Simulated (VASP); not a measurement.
# MgSe: convergence, relaxation of the atoms

MgSe, P1 (no. 1), 8 atoms in the cell. AM05, relaxation of the atoms; PAW potentials Se, Mg (PBE set). VASP 6.6.1.

Wanted: energy within 1 meV/atom; two shortest distances of each atom within 0.01 Å.

POSCAR:
```
MgSe
1.0
    5.4510000000      0.0000000000      0.0000000000
    0.0000000000      5.4510000000      0.0000000000
    0.0000000000      0.0000000000      5.4510000000
Se Mg
4 4
Direct
    0.5081980000      0.5052790000      0.5011360000
   -0.0127570000      0.0063430000      0.5026100000
   -0.0030190000      0.5022220000      0.0015700000
    0.5075440000     -0.0048020000      0.0038850000
   -0.0055540000     -0.0072340000     -0.0091910000
    0.5114170000      0.4953410000     -0.0067810000
    0.4938680000     -0.0084330000      0.4970400000
    0.0003030000      0.5112840000      0.5097320000
```

The series start from Force threshold EDIFFG (eV/Å): -0.02; Electronic threshold EDIFF (eV): 1e-6; Relaxation method: conjugate gradient, POTIM 0.5; Mixing and least electronic steps: default. Each series keeps the choices made before it, and each single choice may use up half of a tolerance.

## Force threshold EDIFFG (eV/Å)

| Force threshold EDIFFG (eV/Å) | Energy less reference (meV/atom) | Two shortest distances of each atom, largest deviation (Å) | SCF iterations | Time (s) |
|---|---|---|---|---|
| -0.1 | 1.1 | 0.021 | 26 | 13 |
| -0.05 | 0.3 | 0.014 | 51 | 27 |
| -0.03 | 0.1 | 0.009 | 57 | 31 |
| -0.02 | 0.0 | 0.004 | 62 | 38 |
| -0.01 | 0.0 | 0.001 | 80 | 44 |
| -0.005 | 0.0 | 0.001 | 80 | 44 |
| -0.002 (reference) | 0.0 | 0.000 | 83 | 46 |

Chosen: -0.02, the loosest value from which every tighter one stays within half of the tolerance.

## Electronic threshold EDIFF (eV)

| Electronic threshold EDIFF (eV) | Energy less reference (meV/atom) | Two shortest distances of each atom, largest deviation (Å) | SCF iterations |
|---|---|---|---|
| 0.001 | 0.0 | 0.001 | 38 |
| 0.0001 | 0.0 | 0.001 | 37 |
| 1e-5 | 0.0 | 0.001 | 48 |
| 1e-6 | 0.0 | 0.000 | 62 |
| 1e-7 (reference) | 0.0 | 0.000 | 72 |

Chosen: 0.001.

## Relaxation method

| Relaxation method | Energy less reference (meV/atom) | Two shortest distances of each atom, largest deviation (Å) | SCF iterations | Time (s) |
|---|---|---|---|---|
| conjugate gradient, POTIM 0.5 | 0.0 | 0.000 | 38 | 24 |
| conjugate gradient, POTIM 0.2 | 0.0 | 0.002 | 48 | 40 |
| conjugate gradient, POTIM 1.0 | 0.0 | 0.001 | 36 | 26 |
| quasi-Newton, POTIM 0.5 | 0.0 | 0.001 | 30 | 22 |
| quasi-Newton, POTIM 0.3, 10 steps kept | 0.0 | 0.001 | 28 | 20 |
| quasi-Newton, POTIM 0.5, at least 5 electronic steps | 0.0 | 0.001 | 49 | 31 |
| damped dynamics, POTIM 0.2, SMASS 0.4 | 0.0 | 0.001 | 41 | 33 |
| damped dynamics, POTIM 0.4, SMASS 0.8 | 0.0 | 0.001 | 36 | 28 |
| velocity quench, POTIM 0.1 | 0.0 | 0.002 | 37 | 29 |

Chosen: quasi-Newton, POTIM 0.3, 10 steps kept; it saves 4.7 s of 24.

## Mixing and least electronic steps

| Mixing and least electronic steps | Energy less reference (meV/atom) | Two shortest distances of each atom, largest deviation (Å) | SCF iterations | Time (s) |
|---|---|---|---|---|
| default | 0.0 | 0.000 | 28 | 20 |
| MAXMIX 40 | 0.0 | 0.002 | 31 | 22 |
| NELMIN 4 | 0.0 | 0.001 | 37 | 22 |
| NELMIN 4, MAXMIX 40 | 0.0 | 0.001 | 37 | 22 |
| ALGO Fast | 0.0 | 0.001 | 38 | 26 |

Chosen: default; no other choice that stays within half of the tolerance saves 30 % of the time.

## All choices together

| Input | Energy less reference (meV/atom) | Two shortest distances of each atom, largest deviation (Å) | Time (s) |
|---|---|---|---|
| program defaults (naive) | 0.1 | 0.005 | 24 |
| chosen settings | 0.1 | 0.005 | 20 |
| reference settings throughout | 0.0 | 0.000 | 60 |

The tolerance is met.

## The input

INCAR:
```
ALGO = Normal
EDIFF = 0.001
EDIFFG = -0.02
ENCUT = 250
GGA = AM
IBRION = 1
ISIF = 2
ISMEAR = 0
KPAR = 4
LASPH = T
LCHARG = F
LREAL = F
LWAVE = F
NELM = 100
NFREE = 10
NSW = 150
POTIM = 0.3
PREC = Normal
SIGMA = 0.05
```

KPOINTS:
```
k-points
0
Gamma
  3 3 3
```

Commands:
```
cat potpaw_PBE.64/Se/POTCAR potpaw_PBE.64/Mg/POTCAR > POTCAR
mpirun -np 4 vasp_std > vasp.out
```

The naive input happens to agree within the tolerance here, in 24 s.

Limits: the start was distorted on purpose (atoms moved at random), so the space group given is the start's and not the crystal's.

The chosen input took VASP 6.6.1 20 s on 4 cores (AMD EPYC 9R45 (Zen 5)), a shared host.

## An input that fails: ionic step far too long

VASP's message: internal error in: us.F  at line: 1398 internal ERROR SETYLM_AUG: 13 -18 118 22 12 3 -19 If you are not a developer, you should not encounter this problem. Please submit a bug report.

Changes against the starting input:
```
- NELM = 100
- IBRION = 2
- NSW = 150
- POTIM = 0.5
+ NELM = 60
+ IBRION = 3
+ NSW = 30
+ POTIM = 5.0
+ SMASS = 0.4
```
